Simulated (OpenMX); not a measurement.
SnS2 (Berndtite-2T) under changes of volume

One of the cells (22.432 Å³/atom); the others are scaled copies at fixed shape and fractional positions:

```
CELL_PARAMETERS angstrom
3.63900 0.00000 0.00000
-1.81950 3.15147 0.00000
0.00000 0.00000 5.86800
ATOMIC_POSITIONS crystal
Sn 0.00000 0.00000 0.00000
S 0.66667 0.33333 0.75000
S 0.33333 0.66667 0.25000
```

* Program: OpenMX 3.8.5
* Functional: PBE
* Potentials or basis: OpenMX 2013 PBE set, Sn7.0-s3p2d2, S7.0-s2p2d1f1, fixed grid of 42 × 42 × 80 points
* k mesh: 9 × 9 × 5
* Occupations: fermi-dirac, width 0.05 eV
* Spin: no spin polarisation

```csv
volume (Å³/atom),energy over the lowest point (meV/atom),gap on the mesh (eV),largest force (eV/Å)
21.086,?,?,?
21.535,82.79,1.49,1.156
21.983,54.87,1.45,0.904
22.432,33.23,1.42,0.670
22.880,17.28,1.38,0.456
23.329,6.40,1.33,0.259
23.778,0.00,1.29,0.077
```

Question: What does the run at 21.086 Å³/atom give?

Answer: Energy over the lowest point 117.63 meV/atom; gap on the mesh 1.53 eV; largest force 1.431 eV/Å.

Worked out: A Birch-Murnaghan fit of order 3 (a polynomial in V^(-2/3)) to the other rows has its minimum at 24.29 Å³/atom, just outside them, with B0 = V·E''(V) = 69 GPa and B' = 5.1 at fixed shape and positions, which overstates the stiffness. It gives 117.90 meV/atom at 21.086 Å³/atom, against the run's 117.63. A straight line through the other rows of the gap, of slope -2.02 eV per unit of ln V, extrapolates to 1.54 eV, against the run's 1.53.

Energies are extrapolated to zero smearing.

Caveats: the basis has few d functions beyond the semicore shells, which can make volumes several per cent too large; spin-orbit coupling is left out, which moves the levels of the heavy elements; an odd mesh through Γ misses points on the zone boundary, where band edges often lie; this functional lacks dispersion, which binds the layers, so the pressure and a relaxed spacing across them are unreliable; the basis of atomic orbitals isn't converged, which shifts pressures, moduli and gaps; forces of over 1 eV/Å show positions far from the minimum, so gaps and moduli don't describe the material at rest (some runs).

Cost: 7 timed runs behind this (PBE single point; inputs of 3 atoms) needed 1.8 to 3.1 min of wall time each (median 2.7 min), on one thread of Arm Neoverse V2 or Intel Xeon 6975P-C (Granite Rapids). Launch command: `openmx SnS2.dat -nt 1 > SnS2.std`. The hosts were shared with other jobs.
